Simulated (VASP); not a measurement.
Write the native input for VASP 6.6.1 that does the following.

* Task: single point
* Functional: PBE
* Potentials or basis: VASP PAW PBE potentials, release 64 (Hf_pv, Sr_sv, O)
* Cutoff: 520 eV
* k mesh: 7 × 7 × 7
* Occupations: fermi-dirac, width 0.05 eV
* Spin: no spin polarisation
* Further INCAR settings: ALGO = Normal; EDIFF = 1e-07; NBANDS = 49

The structure of SrHfO3 lies in POSCAR:

```
SrHfO3
1.0
   -2.8639887300      2.8639887300      4.1329360200
    2.8639887300     -2.8639887300      4.1329360200
    2.8639887300      2.8639887300     -4.1329360200
Hf Sr O
2 2 6
Direct
    0.0000000000      0.0000000000      0.0000000000
    0.5000000000      0.5000000000      0.0000000000
    0.7500000000      0.2500000000      0.5000000000
    0.2500000000      0.7500000000      0.5000000000
    0.2500000000      0.2500000000      0.0000000000
    0.7500000000      0.7500000000      0.0000000000
    0.3015874300      0.8015874300      0.1031748600
    0.8015874300      0.6984125700      0.5000000000
    0.1984125700      0.3015874300      0.5000000000
    0.6984125700      0.1984125700      0.8968251400
```

The cell comes from a database or a generator and needn't be the stable form of this composition.

The input as run:

INCAR

```
SYSTEM = SrHfO3
  PREC = Accurate
  ENCUT = 520
  EDIFF = 1E-7
  ISMEAR = -1
  SIGMA = 0.05
  LREAL = .FALSE.
  LASPH = .TRUE.
  NELM = 80
  ALGO = Normal
  ISIF = 2
  LWAVE = .FALSE.
  LCHARG = .FALSE.
  GGA = PE
  NBANDS = 49
```

KPOINTS

```
Automatic mesh
0
G
  7 7 7
  0 0 0
```

Potentials or basis: VASP PAW PBE potentials, release 64 (Hf_pv, Sr_sv, O).

Launch:

```bash
$ cat potpaw_PBE.64/Hf_pv/POTCAR potpaw_PBE.64/Sr_sv/POTCAR potpaw_PBE.64/O/POTCAR > POTCAR
$ mpirun -np 1 vasp_std > vasp.out
```

It gave:

The pressure is 4.4 GPa and the largest force is 0.092 eV/Å. The band gap on the k mesh is 4.13 eV, indirect (least direct gap 4.18 eV).

Caveat: spin-orbit coupling is left out, which moves the levels of the heavy elements; an odd mesh through Γ misses points on the zone boundary, where band edges often lie.

Wall time 4.9 min on 1 thread of Intel(R) Xeon(R) Platinum 8488C (Sapphire Rapids), with other jobs on the host, peak memory 0.44 GiB.
